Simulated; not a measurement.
A plane-wave DFT run (scalar-relativistic PAW potentials unless the input names others): input and command.

```yaml
crystal:
  lattice:
    - [3.5420092044, 0.0, 0.0]
    - [-1.7710046022, 3.0674699515, 0.0]
    - [0.0, 0.0, 6.8795464988]
  atoms:
    - { symbol: Al, position: [0.0, 0.0, 0.008307291] }
    - { symbol: Ag, position: [0.3333333333, 0.6666666667, 0.5433228605] }
    - { symbol: S, position: [0.3333333333, 0.6666666667, 0.1892953475] }
    - { symbol: S, position: [0.6666666667, 0.3333333333, 0.804074501] }
kpoints:
  mp_grid: { grid: [9, 9, 4] }
hamiltonian:
  xc: pbe
  pseudopotentials: { kind: nc, accuracy: standard }
scf:
  occupations: { method: gaussian, width: 0.02 }
output:
  forces: true
  eigenvalues: true
  stress: true
```

```bash
dft run input.yaml --threads 1 --pin off --max-ram 2560MiB --backend cpu --events-out ev --progress --plain --runs-dir out
```

Abridged log:
```
Basis set: ecut = 1115.666836 eV, 6325 PW (Γ), exchange–correlation on 80×80×150 points (8 copies of the dense FFT grid, shifted against one another)
Bands: 21, of which v1, the nominal top of the filled ones, is band 17 counted from 1 (16 counted from 0)
Symmetry: 6 space group operations
k-points: 43 of 324 (time reversal used)
SCF iter   1: F=—  HF=-4883.165326 eV  |F-HF|=—  |Δ(HF+E_count)|=         —  Δρ=3.52e-2  dr2=8.26e-1  ethr=3.10e-3  ⟨swp⟩=7.9  Hψ=5125  notcnv=0
SCF iter   2: F=—  HF=-4883.009114 eV  |F-HF|=—  |Δ(HF+E_count)|=   1.56e-1  Δρ=1.73e-2  dr2=1.92e-1  ethr=2.43e-3  ⟨swp⟩=3.0  Hψ=1913  notcnv=0
SCF iter   3: F=—  HF=-4882.984477 eV  |F-HF|=—  |Δ(HF+E_count)|=   2.46e-2  Δρ=6.58e-3  dr2=2.76e-2  ethr=5.66e-4  ⟨swp⟩=3.0  Hψ=1527  notcnv=0
SCF iter   4: F=—  HF=-4882.982027 eV  |F-HF|=—  |Δ(HF+E_count)|=   2.45e-3  Δρ=1.30e-3  dr2=1.21e-3  ethr=8.11e-5  ⟨swp⟩=2.5  Hψ=1548  notcnv=0
SCF iter   5: F=—  HF=-4882.982578 eV  |F-HF|=—  |Δ(HF+E_count)|=   5.50e-4  Δρ=3.03e-4  dr2=1.16e-4  ethr=3.57e-6  ⟨swp⟩=2.0  Hψ=1820  notcnv=0
SCF iter   6: F=—  HF=-4882.982648 eV  |F-HF|=—  |Δ(HF+E_count)|=   7.02e-5  Δρ=9.29e-5  dr2=9.85e-6  ethr=3.40e-7  ⟨swp⟩=2.0  Hψ=1428  notcnv=0
SCF iter   7: F=—  HF=-4882.982590 eV  |F-HF|=—  |Δ(HF+E_count)|=   5.76e-5  Δρ=2.49e-5  dr2=5.85e-7  ethr=2.90e-8  ⟨swp⟩=2.0  Hψ=1493  notcnv=0
SCF iter   8: F=-4882.982590 eV  HF=-4882.982590 eV  |F-HF|=1.05e-8  |Δ(HF+E_count)|=   2.52e-7  Δρ=3.91e-6  dr2=1.48e-8  ethr=2.94e-10  ⟨swp⟩=8.4  Hψ=5299  notcnv=0
SCF 1 converged in 8 iterations: F = -4882.982590 eV  dr2 = 1.48e-8
SCF converged after 8 iterations
Free energy (F): -4882.982590 eV
Harris-Foulkes:  -4882.982590 eV  (|F-HF|=1.05e-8)
Internal energy: -4882.982590 eV  (E = F + TS)
E sigma→0 (E₀):  -4882.982590 eV
Fermi energy:    8.819181 eV
--- Forces (eV/Å), atoms counted from 1 ---
  atom   1  Al     0.00000000     0.00000000    -0.00412985
  atom   2  Ag     0.00000000     0.00000000     0.00556175
  atom   3  S      0.00000000     0.00000000    -0.01289395
  atom   4  S      0.00000000     0.00000000     0.01144604
--- Stress (GPa, compression-positive) ---
       -0.058096       0.000000       0.000000
        0.000000      -0.058096       0.000000
        0.000000       0.000000       0.000164
  P = ⅓ Tr σ = -0.0387 GPa (-0.387 kbar)
```

Apart from outputs and empty bands, the input differs from a reference run on usual settings in hamiltonian.pseudopotentials: not typed → {"kind": "nc", "accuracy": "standard"}; basis.ecutwfc: 420 → not typed. The reference, at the same geometry, gave pressure -0.01 GPa, largest force 0.000 eV/Å, gap on the mesh 1.73 eV. This run converged in 8 SCF iterations with a total energy on another zero, pressure -0.04 GPa, largest force 0.013 eV/Å, gap on the mesh 1.73 eV.

Time: 21 s on 1 thread of Arm Neoverse V1, with other jobs on the host, peak memory 0.45 GiB.